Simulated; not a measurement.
## ScCu: strain energy, fitted

ScCu, Pm-3m, a = 3.237 Å. The structure is a COD entry; whether it is the stable form wasn't checked. The program: r2SCAN, PAW, 500 eV, Γ-centred 16×16×16 mesh on 2 atoms, Gaussian smearing 0.10 eV; no spin polarisation. Series: biaxial strain in the a-b plane, c and atoms relaxed; x is the strain in per cent. y is the free energy over the unstrained cell, V0 = 16.959 Å³/atom.

| x (%) | y (meV/atom) |
| --- | --- |
| -3.0 | ? |
| -2.0 | 6.30 |
| -1.0 | 1.55 |
| 0.0 | 0.00 |
| 1.0 | 1.64 |
| 2.0 | 6.39 |
| 3.0 | 14.08 |

Task: Fit y = c2 x² + c3 x³ to the other rows, turn c2 into a modulus, and predict the missing energy.

Result: Least squares on the rows shown. y = 1.576 x² − 0.002297 x³. In eV per unit strain² c2 is 15.76; M is the biaxial modulus (E = M V0 ε²): 15.76 × 160.2 / (16.959) = 149 GPa. At x = -3.0 the fit asked for gives 14.25 meV/atom. The run gave 14.01 meV/atom, so the fit is 0.24 meV/atom too high, 1.7 % of the span of the series, against an rms of 0.06 meV/atom on the fitted rows. The row lies outside the fitted range. With a term in x⁴ added, a fit to the same known rows predicts 13.76 meV/atom, which misses by about as much or more on the other side: the known rows don't fix the higher terms.

Wall times with 2 atoms in the input, where recorded: r2SCAN single point, 10 s; r2SCAN cell relaxation (6 runs), 1.8 to 2.3 min each. They ran on one thread of Arm Neoverse V2. The times give a sense of scale, and aren't a controlled comparison. The hosts were shared, and the program was a development build.
